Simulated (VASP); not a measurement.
Crystal: InAs.

```
CELL_PARAMETERS angstrom
4.31140 0.00000 0.00000
-2.15570 3.73378 0.00000
0.00000 0.00000 7.08879
ATOMIC_POSITIONS crystal
In 0.33333 0.66667 0.00059
In 0.66667 0.33333 0.50059
As 0.33333 0.66667 0.37491
As 0.66667 0.33333 0.87491
```

Measurements of this composition are mostly on another form, of space group No. 216.

| Item | Value |
| --- | --- |
| Program | VASP 6.6.1 |
| Task | relaxation of cell and atoms |
| Functional | PBE |
| Potentials or basis | VASP PAW PBE potentials, release 54 (In, As) |
| Cutoff | 580 eV |
| k mesh | 7 × 7 × 4 |
| Occupations | fermi-dirac, width 0.05 eV |
| Spin | no spin polarisation |

At the start: pressure 2.7 GPa; volume 28.53 Å³/atom.

Q: How do energy, volume and symmetry change on relaxing?

A: Over 3 steps the energy falls by 11.5 meV/atom and the volume is 29.95 Å³/atom (+5.0 %); space group P6_3mc (No. 186, to 0.05 Å).

The path:
```tsv
step	energy change (eV)	largest force (eV/Å)	pressure (GPa)	volume (Å³)
1	0.0000	0.0114	2.71	114.11
2	-0.0384	0.0172	-0.95	122.27
3	-0.0459	0.0098	0.01	119.80
```

Final structure:
```
In As
1.0
     4.38275    0.00000    0.00000
    -2.19138    3.79558    0.00000
     0.00000    0.00000    7.20184
In As
2 2
Cartesian
  0.0000 2.5304 0.0046
  2.1914 1.2652 3.6055
  0.0000 2.5304 2.6997
  2.1914 1.2652 6.3006
```

The PBE cell relaxation behind this (4 atoms in its input) took 40 s of wall time on one MPI rank of Intel Xeon 6975P-C (Granite Rapids). The command was `mpirun -np 1 vasp_std > vasp.out`. The host was shared with other jobs.
